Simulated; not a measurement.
# LaGe3Rh (I4mm): further runs

The runs below take LaGe3Rh through relaxation of cell and atoms, with PBEsol, RPBE, revPBE.

Program: an electronic-structure code. These are calculated values, not measurements. Logs are shortened: lines on timing, memory, paths and dates and some standing lists are left out, and cuts for length are marked.

## (1) Starting point

The structure is tetragonal, space group I4mm (No. 107). Conventional cell: a = 4.432 Å, b = 4.432 Å, c = 10.101 Å, α = 90.00°, β = 90.00°, γ = 90.00°. La (site symmetry 4mm) has 12 Ge at 3.23 to 3.46 Å and 5 Rh at 3.43 to 3.53 Å as nearest neighbours. Rh (site symmetry 4mm) is surrounded by 5 Ge at 2.41 to 2.45 Å. Ge (site symmetry 4mm) is surrounded by 1 Rh at 2.41 Å and 4 Ge at 2.73 Å. Around Ge (site symmetry 2mm) lie 2 Rh at 2.45 Å and 2 Ge at 2.73 Å.

The cell is a database's computed one.

## (2) Relaxation of cell and atoms, PBEsol

input.yaml reads:

```yaml
crystal:
  lattice:
    - [-2.2160949951, 2.2160949951, 5.0506525313]
    - [2.2160949951, -2.2160949951, 5.0506525313]
    - [2.2160949951, 2.2160949951, -5.0506525313]
  atoms:
    - { symbol: La, position: [0.57868442, 0.57868442, 0.0] }
    - { symbol: Rh, position: [0.23887923, 0.23887923, 0.0] }
    - { symbol: Ge, position: [0.00037862, 0.00037862, 0.0] }
    - { symbol: Ge, position: [0.84192515, 0.34192515, 0.5] }
    - { symbol: Ge, position: [0.34192515, 0.84192515, 0.5] }
hamiltonian:
  xc: pbesol
  pseudopotentials: { kind: paw }
kpoints:
  mp_grid: { grid: [7, 7, 7] }
scf:
  occupations: { method: fermi_dirac, width: 0.05 }
output:
  forces: true
  stress: true
  eigenvalues: true
relax:
  f_tol: 0.01
  max_steps: 40
  cell: { stress_tol: 0.05 }
```

Potentials or basis: built-in PAW.

The run is started by

```sh
$ dft run input.yaml --threads 2 --pin off --max-ram 5632MiB --backend cpu --events-out ev --progress --plain --runs-dir out
```

The log of the run:

```text
Warning: RAYON_NUM_THREADS=2 ignored (pool sized by the plan → 2); use --threads N
Engine: dft, aarch64-unknown-linux-gnu
Pseudopotentials: kind: paw
Pseudopotential: La, paw, valence charge 11, recommended cutoff 420 eV (normal), La.paw
Pseudopotential: Rh, paw, valence charge 17, recommended cutoff 420 eV (normal), Rh.paw
Pseudopotential: Ge, paw, valence charge 14, recommended cutoff 420 eV (normal), Ge.paw
Functional definition: PBEsol
  exchange = pbesol_x
  correlation = pbesol_c
Crystal: 5 atoms, lattice volume = 99.217 Å³
Basis set: ecut = 420 eV, 1961 PW (Γ), exchange–correlation on 80×80×80 points (8 copies of the dense FFT grid, shifted against one another)
Bands: 42, of which v1, the nominal top of the filled ones, is band 35 counted from 1 (34 counted from 0)
Symmetry: 8 space group operations
Space group: I4mm (ITA 107), of the structure as read, at distance tolerance 4.6e-5 Å
k-points: 40 of 343 (time reversal used)
Non-local potential: La, projectors of the file, l = 0: 3, l = 1: 2, l = 2: 2, l = 3: 3
Non-local potential: Rh, projectors of the file, l = 0: 3, l = 1: 2, l = 2: 2, l = 3: 1
Non-local potential: Ge, projectors of the file, l = 0: 2, l = 1: 2, l = 2: 3, l = 3: 1
PAW form: soft (Blöchl's): semilocal exchange-correlation on the pseudo side does not see the compensation charge
PAW frozen core: La, regenerated for the run's functional, and the local potential with it (the file was generated under x = pbe(κ = 0.804, μ = 0.2195149727645171), c = pbe(β = 0.06672455060314922))
PAW frozen core: Rh, regenerated for the run's functional, and the local potential with it (the file was generated under x = pbe(κ = 0.804, μ = 0.2195149727645171), c = pbe(β = 0.06672455060314922))
PAW frozen core: Ge, regenerated for the run's functional, and the local potential with it (the file was generated under x = pbe(κ = 0.804, μ = 0.2195149727645171), c = pbe(β = 0.06672455060314922))
PAW one-centre angular grid: La, 590 points (default); XC on 64 Gauss nodes
PAW one-centre angular grid: Rh, 590 points (default); XC on 64 Gauss nodes
PAW one-centre angular grid: Ge, 590 points (default); XC on 64 Gauss nodes
Initial density: superposition of atomic densities (neutral atoms: chi_scale 0, normalization atom), corrected by the library's trained network
Initial wavefunctions: pseudopotential atomic-orbital guess
Functional: x = pbesol(κ = 0.804, μ = 0.12345679012345678), c = pbesol(β = 0.046)
SCF iter   1: F=—  HF=-25264.595552 eV  |F-HF|=—  |Δ(HF+E_count)|=         —  Δρ=7.21e-3  dr2=7.47e-2  ethr=1.77e-3  ⟨swp⟩=5.7  Hψ=5558  notcnv=0  defer=1
preconditioner: auto → Kerker (q_TF=auto, 2.574 Å⁻¹)  [metal: Δε(μ)=0.061 eV  Ē_g=17.163 eV  σ=0.050 eV  W_gap=0.28  n_scr=32 (ndim 8)  ℏωp=28.9 eV  f_vac=0.000  D(μ)=1.70/eV (n_scr^D=10)]
SCF iter   2: F=—  HF=-25264.587919 eV  |F-HF|=—  |Δ(HF+E_count)|=   7.63e-3  Δρ=3.12e-3  dr2=1.11e-2  ethr=1.07e-4  ⟨swp⟩=2.1  Hψ=3254  notcnv=0  defer=37
SCF iter   3: F=—  HF=-25264.587028 eV  |F-HF|=—  |Δ(HF+E_count)|=   8.91e-4  Δρ=1.45e-3  dr2=1.74e-3  ethr=1.58e-5  ⟨swp⟩=2.0  Hψ=2482  notcnv=0  defer=37
SCF iter   4: F=—  HF=-25264.586977 eV  |F-HF|=—  |Δ(HF+E_count)|=   5.10e-5  Δρ=2.79e-4  dr2=1.45e-4  ethr=2.49e-6  ⟨swp⟩=2.1  Hψ=2247  notcnv=0  defer=37
SCF iter   5: F=—  HF=-25264.586931 eV  |F-HF|=—  |Δ(HF+E_count)|=   4.55e-5  Δρ=1.56e-4  dr2=2.86e-5  ethr=2.08e-7  ⟨swp⟩=2.0  Hψ=2937  notcnv=0  defer=37
SCF iter   6: F=—  HF=-25264.586930 eV  |F-HF|=—  |Δ(HF+E_count)|=   1.77e-6  Δρ=3.82e-5  dr2=1.90e-6  ethr=4.09e-8  ⟨swp⟩=2.1  Hψ=2940  notcnv=0  defer=37
SCF iter   7: F=—  HF=-25264.586929 eV  |F-HF|=—  |Δ(HF+E_count)|=   6.80e-7  Δρ=1.76e-5  dr2=4.78e-7  ethr=2.71e-9  ⟨swp⟩=2.0  Hψ=2861  notcnv=0  defer=37
SCF iter   8: F=-25264.586929 eV  HF=-25264.586929 eV  |F-HF|=1.06e-8  |Δ(HF+E_count)|=   8.00e-8  Δρ=3.95e-6  dr2=2.29e-8  ethr=1.43e-10  ⟨swp⟩=7.3  Hψ=7800  notcnv=0
SCF 1 converged in 8 iterations: F = -25264.586929 eV  dr2 = 2.29e-8
relax step   1: F+E_penalty+E_count = -25264.58692879 eV  Δ(F+E_penalty+E_count) = +0.000e0 eV  max|allowed force component| = 6.030e-2 eV/Å  Δτ_max = 0.0000 Å  P = -2.509 GPa  Ω = 99.217 Å³  (8 SCF iters, dr2 threshold 1.00e-7 eV, accepted)
Crystal: 5 atoms, lattice volume = 95.891 Å³
Basis set: ecut = 420 eV, 1897 PW (Γ), exchange–correlation on 80×80×80 points (8 copies of the dense FFT grid, shifted against one another)
Initial density: handed on by an earlier stage of this run
Initial wavefunctions: those handed on with the density
iter 1 solved again at ethr=7.71e-5 eV; its pass at ethr=3.10e-3 eV (dr2=5.39e-2 eV) is discarded
[... 20 lines left out ...]
SCF 3 converged in 6 iterations: F = -25264.605823 eV  dr2 = 4.23e-7
relax step   3: F+E_penalty+E_count = -25264.60582270 eV  Δ(F+E_penalty+E_count) = -3.673e-3 eV  max|allowed force component| = 1.005e-2 eV/Å  Δτ_max = 0.0046 Å  P = -0.053 GPa  Ω = 96.935 Å³  energy of the carried Pulay correction = +4.750e-4 eV  (6 SCF iters, dr2 threshold 5.00e-7 eV, accepted)
Crystal: 5 atoms, lattice volume = 96.904 Å³
iter 1 solved again at ethr=5.64e-8 eV; its pass at ethr=3.10e-3 eV (dr2=3.95e-5 eV) is discarded
SCF iter   1: F=—  HF=-25264.605857 eV  |F-HF|=—  |Δ(HF+E_count)|=         —  Δρ=1.42e-4  dr2=4.18e-5  ethr=5.64e-8  ⟨swp⟩=2.2  Hψ=7765  notcnv=0
preconditioner: auto → Kerker (q_TF=auto, 2.584 Å⁻¹)  [metal: Δε(μ)=0.064 eV  Ē_g=17.310 eV  σ=0.050 eV  W_gap=0.29  n_scr=32 (ndim 8)  ℏωp=29.2 eV  f_vac=0.000  D(μ)=1.67/eV (n_scr^D=10)]
SCF iter   2: F=—  HF=-25264.605853 eV  |F-HF|=—  |Δ(HF+E_count)|=   4.43e-6  Δρ=7.72e-5  dr2=1.07e-5  ethr=5.64e-8  ⟨swp⟩=2.0  Hψ=2030  notcnv=0
SCF iter   3: F=—  HF=-25264.605853 eV  |F-HF|=—  |Δ(HF+E_count)|=   2.92e-7  Δρ=4.17e-5  dr2=5.21e-6  ethr=1.53e-8  ⟨swp⟩=2.0  Hψ=2091  notcnv=0
SCF iter   4: F=—  HF=-25264.605852 eV  |F-HF|=—  |Δ(HF+E_count)|=   1.47e-6  Δρ=1.23e-5  dr2=1.84e-7  ethr=7.44e-9  ⟨swp⟩=2.0  Hψ=2372  notcnv=0
SCF iter   5: F=—  HF=-25264.605852 eV  |F-HF|=—  |Δ(HF+E_count)|=   2.56e-8  Δρ=5.78e-6  dr2=2.50e-8  ethr=4.59e-11  ⟨swp⟩=5.8  Hψ=6929  notcnv=0
SCF iter   6: F=-25264.605852 eV  HF=-25264.605852 eV  |F-HF|=7.31e-10  |Δ(HF+E_count)|=   2.46e-8  Δρ=2.65e-6  dr2=4.34e-9  ethr=3.57e-11  ⟨swp⟩=4.0  Hψ=5976  notcnv=0
SCF 4 converged in 6 iterations: F = -25264.605852 eV  dr2 = 4.34e-9
relax step   4: F+E_penalty+E_count = -25264.60585164 eV  Δ(F+E_penalty+E_count) = -2.894e-5 eV  max|allowed force component| = 4.931e-3 eV/Å  Δτ_max = 0.0014 Å  P = -0.007 GPa  Ω = 96.904 Å³  energy of the carried Pulay correction = +4.816e-4 eV  (6 SCF iters, dr2 threshold 3.21e-8 eV, accepted)
Initial wavefunctions: pseudopotential atomic-orbital guess (no wavefunctions were taken with the density)
iter 1 solved again at ethr=1.71e-7 eV; its pass at ethr=3.10e-3 eV (dr2=1.19e-4 eV) is discarded
SCF iter   1: F=—  HF=-25264.605360 eV  |F-HF|=—  |Δ(HF+E_count)|=         —  Δρ=2.37e-5  dr2=8.84e-8  ethr=1.71e-7  ⟨swp⟩=3.8  Hψ=10494  notcnv=0
preconditioner: auto → Kerker (q_TF=auto, 2.584 Å⁻¹)  [metal: Δε(μ)=0.065 eV  Ē_g=17.311 eV  σ=0.050 eV  W_gap=0.30  n_scr=32 (ndim 8)  ℏωp=29.2 eV  f_vac=0.000  D(μ)=1.67/eV (n_scr^D=10)]
SCF iter   2: F=—  HF=-25264.605365 eV  |F-HF|=—  |Δ(HF+E_count)|=   4.78e-6  Δρ=1.54e-5  dr2=7.14e-8  ethr=1.26e-10  ⟨swp⟩=2.4  Hψ=3125  notcnv=0
SCF iter   3: F=—  HF=-25264.605365 eV  |F-HF|=—  |Δ(HF+E_count)|=   2.11e-8  Δρ=5.83e-6  dr2=1.14e-8  ethr=1.02e-10  ⟨swp⟩=2.7  Hψ=3096  notcnv=0
SCF iter   4: F=—  HF=-25264.605365 eV  |F-HF|=—  |Δ(HF+E_count)|=   2.94e-9  Δρ=8.56e-7  dr2=6.16e-10  ethr=1.63e-11  ⟨swp⟩=2.4  Hψ=3041  notcnv=0
SCF iter   5: F=—  HF=-25264.605365 eV  |F-HF|=—  |Δ(HF+E_count)|=  1.78e-10  Δρ=6.50e-7  dr2=6.53e-10  ethr=1.00e-12  ⟨swp⟩=2.0  Hψ=3009  notcnv=0
SCF iter   6: F=-25264.605365 eV  HF=-25264.605365 eV  |F-HF|=1.46e-11  |Δ(HF+E_count)|=  6.18e-11  Δρ=1.40e-7  dr2=2.27e-11  ethr=1.00e-12  ⟨swp⟩=4.0  Hψ=6622  notcnv=0
SCF 5 converged in 6 iterations: F = -25264.605365 eV  dr2 = 2.27e-11
relax step   5: F+E_penalty+E_count = -25264.60536527 eV  Δ(F+E_penalty+E_count) = +4.864e-4 eV  max|allowed force component| = 4.759e-3 eV/Å  Δτ_max = 0.0000 Å  P = -0.005 GPa  Ω = 96.904 Å³  stress off target by 5.64e-3 GPa  SCF on the basis re-selected at this cell (its energy is not comparable with the rows above)  (6 SCF iters)
basis re-selected at this cell: Δ(F+E_penalty+E_count) = +4.864e-4 eV, ΔP = +0.002 GPa vs the last step (what re-selecting the basis moved, of the pressure what is left beyond the Pulay correction that the steps carried, after the strain that the cell walked since its last selection, with what the two solves' SCF thresholds leave and, on support functions, any second-order correction that the steps lacked; it is no measure of the basis error at this ecutwfc). This SCF's stress stands 5.64e-3 GPa from its target on what of the cell is left free (relax.cell.stress_tol is 5.00e-2 GPa) and its largest allowed force component is 4.76e-3 eV/Å (relax.f_tol is 1.00e-2 eV/Å): within both
SCF converged after 6 iterations
Free energy (F): -25264.605365 eV
Harris-Foulkes:  -25264.605365 eV  (|F-HF|=1.46e-11)
Internal energy: -25264.591831 eV  (E = F + TS)
E sigma→0 (E₀):  -25264.598598 eV
Entropy (-TS):   -0.013534 eV (-2.707 meV/atom)
Fermi energy:    13.899266 eV
--- Per-component energies (eV) ---
  E_band       = -463.320773
  E_kinetic    = 1105.667581
  E_local      = -9450.148402  (includes V_loc(G=0)·N_el)
  E_nonlocal   = 1713.225750
  E_hartree    = 4033.459283
  E_xc         = -587.669520
  E_vxc        = -624.399593  (∫ρ·V_xc dr)
  E_paw        = -14789.307466  (= ΣΔE_a)
  E_vpaw       = -1274.586289  (= ΣTr[D̂ρ^β])
  E_aug_tail   = 0.001650  (compensation charges beyond the density's cutoff)
  E_ewald      = -7293.020226
  E_core_change = 3.199518  (= ΣΔE_core)
  E_smearing   = -0.013534  (= −TS)
  E_closure    = 0.000000  (closes the sum)
  Σ components = -25264.605365   (vs F -25264.605365, Δ=0.00e0)
--- Forces (eV/Å), atoms counted from 1 ---
  atom   1  La    -0.00000000     0.00000000     0.00256014
  atom   2  Rh     0.00000000     0.00000000    -0.00332444
  atom   3  Ge     0.00000000    -0.00000000     0.00475855
  atom   4  Ge    -0.00000000     0.00000000    -0.00199910
  atom   5  Ge     0.00000000    -0.00000000    -0.00199910
  max |Σ_I F_I| component: 3.95e-6 eV/Å
--- Stress (GPa, compression-positive) ---
       -0.005644       0.000000      -0.000000
        0.000000      -0.005644       0.000000
       -0.000000       0.000000      -0.002673
  P = ⅓ Tr σ = -0.0047 GPa (-0.047 kbar)
--- Band table (eV; the first three rows and the last of 40) ---
  k-point 0: bands = ["-64.5702", "-32.5421", "-32.5421", "-32.5291", "-18.7080", "-10.6731", "-10.6655", "-10.6419", "-10.6419", "-10.6296", "-10.5579", "-10.5500", "-10.5451", "-10.5376", "-10.5376", "-10.5029", "-10.4670", "-10.4627", "-10.4456", "-10.4456", "-2.5776", "-2.3951", "-2.3951", "1.9270", "6.6730", "6.7590", "9.1909", "9.1909", "10.4688", "10.7656", "11.2286", "11.4331", "12.3749", "12.3749", "14.0546", "14.0546", "14.8628", "15.2640", "15.8956", "15.9227", "15.9227", "16.0769"]
  k-point 1: bands = ["-64.5702", "-32.5424", "-32.5424", "-32.5289", "-18.7035", "-10.6720", "-10.6548", "-10.6427", "-10.6372", "-10.6339", "-10.5612", "-10.5538", "-10.5462", "-10.5419", "-10.5368", "-10.5001", "-10.4681", "-10.4658", "-10.4465", "-10.4450", "-2.5680", "-2.4625", "-2.4375", "2.2862", "6.2186", "6.6508", "8.9063", "9.4426", "10.7408", "11.0148", "11.3087", "11.3933", "12.4647", "12.5506", "12.8789", "13.5272", "15.4590", "15.5181", "15.8720", "15.8874", "15.9362", "16.1007"]
  k-point 2: bands = ["-64.5701", "-32.5432", "-32.5431", "-32.5285", "-18.6939", "-10.6682", "-10.6497", "-10.6392", "-10.6307", "-10.6300", "-10.5867", "-10.5621", "-10.5422", "-10.5379", "-10.5323", "-10.4969", "-10.4705", "-10.4669", "-10.4505", "-10.4457", "-2.5956", "-2.5317", "-2.5219", "3.1809", "5.4409", "6.2956", "8.8689", "9.9301", "10.1107", "10.5562", "11.1743", "11.8662", "12.0844", "12.1593", "12.6757", "14.7637", "15.3346", "15.7668", "15.8946", "15.9018", "16.0156", "16.0769"]
  k-point 39: bands = ["-64.5702", "-32.5424", "-32.5421", "-32.5291", "-18.7042", "-10.6730", "-10.6600", "-10.6416", "-10.6403", "-10.6315", "-10.5558", "-10.5522", "-10.5452", "-10.5403", "-10.5389", "-10.5015", "-10.4677", "-10.4657", "-10.4455", "-10.4445", "-2.7156", "-2.4660", "-2.3973", "2.8225", "5.6927", "6.3583", "9.5033", "9.7393", "9.8263", "11.0502", "11.0639", "11.4834", "12.0543", "14.2221", "14.3474", "15.0214", "15.1166", "15.3638", "15.6958", "15.7249", "15.8972", "15.9679"]
--- Relaxed structure (4 steps of the walk, 4 accepted, 1 SCFs on fresh bases) ---
  F+E_penalty+E_count = -25264.60536527 eV   max|allowed force component| = 4.759e-3 eV/Å   (the final SCF, on the basis selected at the relaxed cell)
  cell:  # Å, volume = 96.9036 Å³
    - [-2.200448111061421, 2.200448111061421, 5.003311213987664]
    - [2.200448111061421, -2.200448111061421, 5.003311213987664]
    - [2.200448111061421, 2.200448111061421, -5.003311213987664]
  atoms:
    - { symbol: La, position: [0.5794251459937558, 0.5794251459937558, -2.87589875556268e-18] }
    - { symbol: Rh, position: [0.23843867121187948, 0.23843867121187948, -1.5135098024400351e-18] }
    - { symbol: Ge, position: [-0.0002572396215946656, -0.00025723962159466586, -2.801361119052921e-19] }
    - { symbol: Ge, position: [0.8420929962079797, 0.3420929962079798, 0.5] }
    - { symbol: Ge, position: [0.3420929962079798, 0.8420929962079797, 0.5] }
```

It took 54 s on 2 threads of Arm Neoverse V2, shared host; peak memory 0.48 GiB.

Results:

| Item | Value |
| --- | --- |
| Free energy | -25264.6054 eV |
| Relaxed volume | 19.38 Å³/atom |
| Relaxed cell | a = 5.892 Å, b = 5.892 Å, c = 5.892 Å, α = 136.14°, β = 136.14°, γ = 63.76° |
| Space group after relaxing (to 0.05 Å) | I4mm (No. 107) |
| Energy gained by relaxing | 3.7 meV/atom |
| Ionic steps | 5 |
| Pressure after relaxing | 0.0 GPa |
| Largest force after relaxing | 0.005 eV/Å |
| Band gap on the k mesh | none (metal or under the smearing width) |

Forces in eV/Å, atoms in the order of the input:
```
La   0.000  0.000  0.003
Rh   0.000  0.000 -0.003
Ge   0.000  0.000  0.005
Ge   0.000  0.000 -0.002
Ge   0.000  0.000 -0.002
```

The path:
| step | energy change (eV) | largest force (eV/Å) | volume (Å³) |
| --- | --- | --- | --- |
| 1 | 0.0000 | 0.0603 | 99.22 |
| 2 | -0.0152 | 0.0493 | 95.89 |
| 3 | -0.0189 | 0.0100 | 96.94 |
| 4 | -0.0189 | 0.0049 | 96.90 |
| 5 | -0.0184 | 0.0048 | 96.90 |

Final structure:
```cif
data_structure
_symmetry_space_group_name_H-M 'P 1'
_symmetry_Int_Tables_number 1
_cell_length_a 5.8921
_cell_length_b 5.8921
_cell_length_c 5.8921
_cell_angle_alpha 136.142
_cell_angle_beta 136.142
_cell_angle_gamma 63.761
_cell_volume 96.90
loop_
_atom_site_label
_atom_site_type_symbol
_atom_site_fract_x
_atom_site_fract_y
_atom_site_fract_z
_atom_site_occupancy
La1 La 0.57943 0.57943 0.00000 1
Rh1 Rh 0.23844 0.23844 0.00000 1
Ge1 Ge 0.99974 0.99974 0.00000 1
Ge2 Ge 0.84209 0.34209 0.50000 1
Ge3 Ge 0.34209 0.84209 0.50000 1
```

Caveat: the plane-wave basis is chosen anew once the cell has moved, so the energies of steps on either side of that aren't comparable; the PAW data sets come from PBE, with cores solved anew for the run's functional, which leaves a small shift of forces and pressure. Spin-orbit coupling is left out, which matters for the levels of La.

(Part 1 of 2 ends here.)
